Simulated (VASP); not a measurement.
## TlCl: band structure with SCAN

The system is TlCl.

```
Tl Cl
1.0
     3.83400    0.00000    0.00000
     0.00000    3.83400    0.00000
     0.00000    0.00000    3.83400
Tl Cl
1 1
Cartesian
  0.0000 0.0000 0.0000
  1.9170 1.9170 1.9170
```

```
Program                : VASP 6.6.1
Task                   : band structure
Functional             : SCAN
Potentials or basis    : VASP PAW PBE potentials, release 64 (Tl_d, Cl)
Cutoff                 : 520 eV
k mesh                 : 5 × 5 × 5
Occupations            : fermi-dirac, width 0.05 eV
Spin                   : spin-orbit coupling, no magnetisation
Further INCAR settings : ALGO = Normal; EDIFF = 1e-06
```

```yaml
Pressure: -0.4 GPa
Valence_electrons_inside_the_program's_atomic_spheres: Tl 11.15; Cl 5.13
```

Wall time 7.9 min on 1 thread of Intel(R) Xeon(R) Platinum 8559C (Emerald Rapids), on a shared host, peak memory 0.33 GiB.

Caveat: the PAW data sets were made with another functional, which shifts forces and pressure a little.
